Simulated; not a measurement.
# Structure relaxation of AgI

The calculation used an electronic-structure code, DFT PBE, scalar-relativistic, plane waves, PAW. Cutoff 420 eV, Γ-centred k mesh, Gaussian smearing, no spin polarisation in the final step.

A relaxed cell is given with its space group left out.

```
CELL_PARAMETERS angstrom
4.58193 0.00000 0.00000
-2.29096 3.96807 0.00000
0.00000 0.00000 16.35551
ATOMIC_POSITIONS crystal
Ag 0.00000 0.00000 0.32376
Ag 0.66667 0.33333 0.42625
Ag 0.33333 0.66667 0.92625
Ag 0.00000 0.00000 0.82376
I 0.00000 0.00000 0.00101
I 0.66667 0.33333 0.24898
I 0.33333 0.66667 0.74898
I 0.00000 0.00000 0.50101
```

Energies over the elements count from the elements' standard structures at the same level, with no empirical corrections.

Problem. What space group does it have?

Solution. P6_3mc (No. 186). Conventional cell: a = 4.582 Å, c = 16.356 Å. Ag on Wyckoff site a (2 atoms of the primitive cell) is coordinated by 4 I at 2.90–2.91 Å and 3 Ag at 3.13 Å; around Ag on Wyckoff site b (2 atoms of the primitive cell) lie 4 I at 2.90–2.91 Å and 3 Ag at 3.13 Å; I on Wyckoff site a (2 atoms of the primitive cell) has 4 Ag at 2.90–2.91 Å; I on Wyckoff site b (2 atoms of the primitive cell) is coordinated by 4 Ag at 2.90–2.91 Å.

Problem. What is its formation energy per atom?

Solution. -0.260 eV/atom.

Problem. Is it a metal?

Solution. No, the gap on the 6×6×2 mesh is 1.73 eV.

The final run used a 6×6×2 mesh on its 8-atom cell and 0.02 eV smearing. Weakly bound directions are ill-defined at this level, which has no dispersion term. Spin–orbit coupling is left out.

Cost: 3 runs of about 5.1 core-minutes in all, on AMD EPYC 7B13 (Zen 3) (shared hosts).